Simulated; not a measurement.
## Two runs on ZrIr

The cell is COD entry 1523583, as deposited and not checked against the literature; nothing was relaxed.

First run: DFT, LDA, PAW with the program's default frozen-core files, scalar-relativistic.

Command: `dft run input.yaml --threads 1 --pin off --max-ram 2048MiB --backend cpu --events-out ev --progress --plain --runs-dir out` The run took 5.4 s on 1 thread of Arm Neoverse V1, on a shared host, peak memory 0.4 GiB.

```yaml
crystal:
  lattice:
    - [3.318, 0.0, 0.0]
    - [0.0, 3.318, 0.0]
    - [0.0, 0.0, 3.318]
  atoms:
    - { symbol: Zr, position: [0.5, 0.5, 0.5] }
    - { symbol: Ir, position: [0.0, 0.0, 0.0] }
kpoints:
  mp_grid: { grid: [10, 10, 10] }
  band_path:
    path:
      - [0.0, 0.0, 0.0]
      - [0.0, 0.5, 0.0]
      - [0.5, 0.5, 0.0]
      - [0.0, 0.0, 0.0]
      - [0.5, 0.5, 0.5]
      - [0.0, 0.5, 0.0]
      - [0.5, 0.5, 0.5]
      - [0.5, 0.5, 0.0]
    npoints: 5
scf:
  occupations: { method: fermi_dirac, width: 0.05 }
hamiltonian:
  xc: lda
  pseudopotentials: { kind: paw }
output:
  forces: true
  stress: true
  eigenvalues: true
  efg: { contact_densities: true }
```

Result: converged; pressure -12.47 GPa; 6 SCF iterations.

Spin polarisation is left out, and whether a magnetic state lies lower isn't shown here.

Spin–orbit coupling is left out, though it moves levels of the heavy atoms by tenths of an eV or more.

The input is then changed:

```diff
@@ -22,4 +22,6 @@
 scf:
   occupations: { method: fermi_dirac, width: 0.05 }
+  lower_state_search: standard
+  algorithm: direct_min
 hamiltonian:
   xc: lda
@@ -30,3 +32,9 @@
   eigenvalues: true
   efg: { contact_densities: true }
+  write_density: true
+  write_potential: true
+  elf: true
+  volumetric_format: npy
+basis:
+  ecutwfc: "14.7 Ry"
```

(1) What does the second run give?

## Answers

(1) It converged; energy at zero smearing +5641.7 meV/atom from the first run; pressure -5.55 GPa; 6 SCF iterations.
